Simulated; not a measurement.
Crystal: BePd.

```
CELL_PARAMETERS angstrom
2.81300 0.00000 0.00000
0.00000 2.81300 0.00000
0.00000 0.00000 2.81300
ATOMIC_POSITIONS crystal
Pd 0.50000 0.50000 0.50000
Be 0.00000 0.00000 0.00000
```

```yaml
Program: an electronic-structure code
Task: single point
Functional: PBE
Potentials_or_basis: built-in PAW
Cutoff: "420 eV (not typed: the program's choice for these potentials)"
k_mesh: 9 × 9 × 9
Occupations: fermi-dirac, width 0.05 eV
Spin: no spin polarisation
```

On this cell: pressure 3.0 GPa; largest force zero by symmetry; band gap on the k mesh none (metal or under the smearing width).

The same run follows on a disturbed copy (atoms moved at random, drawn with an rms of 0.05 Å):

```xyz
2
Lattice="2.8130 0.0000 0.0000 0.0000 2.8130 0.0000 0.0000 0.0000 2.8130" Properties=species:S:1:pos:R:3 pbc="T T T"
Pd    1.4065    1.4170    1.4370
Be    0.0552    0.0291    0.0044
```

Task: What changes?

Result: The energy (extrapolated to zero smearing) moves by +4.4 meV/atom; pressure 3.2 GPa; largest force 0.274 eV/Å; band gap on the k mesh none (metal or under the smearing width).

Forces in eV/Å, atoms in the order of the input:
```
Pd   0.236  0.080 -0.113
Be  -0.236 -0.080  0.113
```

Stress tensor (GPa, compression positive):
```
 3.04  0.12 -0.16
 0.12  3.28 -0.05
-0.16 -0.05  3.25
```

Of two timed runs behind this (PBE single point; inputs of 2 atoms), the shorter took 0.63 s of wall time and the longer 5.8 s, on 2 threads of Arm Neoverse V1. Launch command: `dft run input.yaml --threads 2 --pin off --max-ram 5120MiB --backend cpu --events-out ev --progress --plain --runs-dir out`. The hosts were shared, and the program was a development build.
